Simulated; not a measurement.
## What moves the pressure of YN?

```yaml
crystal:
  lattice:
    - [0.00000, 2.43850, 2.43850]
    - [2.43850, 0.00000, 2.43850]
    - [2.43850, 2.43850, 0.00000]
  atoms:
    - { symbol: Y, position: [0.00000, 0.00000, 0.00000] }
    - { symbol: N, position: [0.50000, 0.50000, 0.50000] }
```

Atoms are numbered in the order listed.

The conventional cell has a = 4.877 Å, b = 4.877 Å, c = 4.877 Å, α = 90.00°, β = 90.00°, γ = 90.00°. Around Y (atom 1) lie 6 N at 2.44 Å. N (atom 2) is surrounded by 6 Y at 2.44 Å.

The cell is COD entry 9008768, as deposited and not checked against the literature; nothing was relaxed.

Level of theory: DFT, PBE, all-electron LAPW, scalar-relativistic.

The runs use a Γ-centred 11×11×11 k mesh, Fermi–Dirac smearing of 0.03 eV, basis error target 1 meV/atom, no spin polarisation.

In this reference run the pressure is 3.0 GPa (positive in compression). Each change below is made alone, on the same k mesh, with fractional coordinates held unless an atom is moved; x, y and z are the Cartesian axes.

(1) One change shifts the pressure by 0.0 GPa. Which?
A. atom 1 (Y) moved by (0.0173, 0.0173, 0.0173) Å
B. x and y strained by -3 %, z held
C. volume scaled by 0.975
D. volume scaled by 1.025

Results:

(1) A. The others give: volume scaled by 1.025, -4.0 GPa; volume scaled by 0.975, +4.6 GPa; x and y strained by -3 %, z held, +12.2 GPa.

Cost: 5 timed runs behind this (inputs of 2 atoms) needed 5.8 to 28 s of wall time each (median 7.8 s), on one thread (processor not recorded). The program was a development build.
